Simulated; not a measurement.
## Two runs on TiOs

The cell is the one relaxed in the Materials Project (mp-291), not relaxed further here; entries there can be hypothetical. The listed cell was then made from it by scaling, straining or moving an atom.

First run: DFT, LDA, all-electron LAPW, scalar-relativistic.

Command: `dft run input.yaml --threads 1 --pin off --max-ram 2048MiB --backend cpu --events-out ev --progress --plain --runs-dir out` The run took about 14 s on 1 thread of a shared machine.

```yaml
crystal:
  lattice:
    - [3.125225296, 0.0, 0.0]
    - [0.0, 3.125225296, 0.0]
    - [0.0, 0.0, 3.125225296]
  atoms:
    - { symbol: Ti, position: [0.5, 0.5, 0.5] }
    - { symbol: Os, position: [0.0, 0.0, 0.0] }
kpoints:
  mp_grid: { grid: [12, 12, 12] }
scf:
  occupations: { method: fermi_dirac, width: 0.08 }
hamiltonian:
  xc: lda
  pseudopotentials: { kind: all_electron, lapw: { basis_error: 0.0005 } }
output:
  forces: true
  stress: true
  eigenvalues: true
```

Result: converged; pressure -19.49 GPa; no gap on the k mesh; 10 SCF iterations.

No spin–orbit coupling, which matters for the heavy atoms here.

The input is then changed:

```diff
@@ -8,7 +8,8 @@
     - { symbol: Os, position: [0.0, 0.0, 0.0] }
 kpoints:
-  mp_grid: { grid: [12, 12, 12] }
+  mp_grid: { grid: [4, 4, 4] }
 scf:
   occupations: { method: fermi_dirac, width: 0.08 }
+  n_extra_bands: 8
 hamiltonian:
   xc: lda
```

Predict the outcome of the changed run.

It converged; energy at zero smearing +62.8 meV/atom from the first run; pressure -19.82 GPa; no gap on the k mesh; 10 SCF iterations.
